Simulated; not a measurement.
# BAs (F-43m): phonon calculation by linear response

What are the phonon frequencies of BAs (F-43m)? Aim: a phonon calculation by linear response, for BAs (F-43m), run from a script.

Program: an electronic-structure code through its Python package. Level of theory: DFT LDA, plane waves, PAW. These are calculated values, not measurements.

**What was measured.**

“Basic Physical Properties of Cubic Boron Arsenide”, 2019, arxiv:1911.11281 reports, for a bulk crystal of BAs at 300 K: band gap 1.82 eV (indirect).

The runs below are set against these values where they give the same quantity.

## Step 1: The structure

It takes space group F-43m (No. 216, cubic). Conventional cell: a = 4.777 Å, b = 4.777 Å, c = 4.777 Å, α = 90.00°, β = 90.00°, γ = 90.00°. B (site symmetry -43m) has 4 As at 2.07 Å as nearest neighbours. As (site symmetry -43m) is surrounded by 4 B at 2.07 Å.

No structure file is read: the coordinates are typed or built in the script.

## Step 2: The code

run_dfpt.py

```python
# -*- coding: utf-8 -*-
from pathlib import Path
import warnings

import dft as az
import numpy as np
from pymatgen.core import Lattice, Structure
from pymatgen.io.ase import AseAtomsAdaptor


def main():
    warnings.simplefilter("ignore", az.DeckWarning)

    pmg_structure = Structure(
        Lattice([[0.0, 2.3885, 2.3885], [2.3885, 0.0, 2.3885], [2.3885, 2.3885, 0.0]]),
        ["B", "As"],
        [
            [0.0, 0.0, 0.0],
            [0.25, 0.25, 0.25],
        ],
    )
    crystal = az.Crystal.from_ase(AseAtomsAdaptor.get_atoms(pmg_structure))

    model = (
        crystal.calculation()
        .functional(az.Functional.LDA)
        .occupations("fixed")
        .pseudopotentials("paw")
        .scf(tolerance=1e-08)
        .kpoints(8, 8, 8)
        .phonons("dfpt", points=[(0, 0, 0), (0, 0, 0.5)])
    )
    done = model.run(runs_dir="runs")
    ph = done.phonons

    for q in ph.qpoints:
        print("q =", np.round(q.q_frac, 3), "1/cm:", " ".join(f"{w:.1f}" for w in q.omega_inv_cm))


if __name__ == "__main__":
    main()
```

## Step 3: The run

On the command line:

```sh
$ python run_dfpt.py
```

The log of the run:

```text
q = [0. 0. 0.] 1/cm: -0.0 -0.0 0.0 680.5 680.5 680.5
q = [0.  0.  0.5] 1/cm: 139.4 139.4 303.1 654.6 654.6 690.1
```

It took 21 s on 1 thread of Arm Neoverse V1, shared host; peak memory 0.57 GiB.

Lines on the test bed's own set-up are left out of the output.

A comment line of the script is reworded here; the code is as run.

## Step 4: Size and end state of the run

The report of the run holds:

```tsv
item	value
SCF cycles in all	7
k-points solved	29
plane waves	531
bands	13
valence electrons	18
free energy (eV)	-4923.51698
Fermi level (eV)	10.842
lowest empty less highest filled level on the mesh, by band count (eV)	1.144
```

## Step 5: The modes

Frequencies in cm⁻¹ (negative: imaginary):

| q | frequencies |
| --- | --- |
| 0.000 0.000 0.000 | 0 0 0 680 680 680 |
| 0.000 0.000 0.500 | 139 139 303 655 655 690 |

## Step 6: Summary of results

| quantity | value |
| --- | --- |
| free energy | -4923.5170 eV (-2461.7585 eV/atom) |
| gap on the mesh | 1.14 eV |
| highest frequency | 690 cm⁻¹ |
| imaginary modes at these points | none |

In words: The long-range field of a polar crystal is left out, so longitudinal optical modes near Γ lie too low. No mode at these points is imaginary. The highest lies at 690 cm⁻¹ (20.7 THz). On the mesh the gap is 1.14 eV; the true edges may lie between its points. Measured gap of BAs: 1.82 eV (indirect; 300 K; “Basic Physical Properties of Cubic Boron Arsenide”, 2019, arxiv:1911.11281). This calculation gives 1.14 eV (-37.2 %). Semilocal functionals underestimate gaps, which is the main cause of such a shortfall; excitons and temperature, left out, lower measured gaps and so can't explain it. The cell isn't relaxed first, so the values belong to this volume. No non-analytic term is added, so at the zone centre the longitudinal optical modes of a polar crystal aren't split off. The structure is taken as given; imaginary modes can come from an unrelaxed or unstable start.
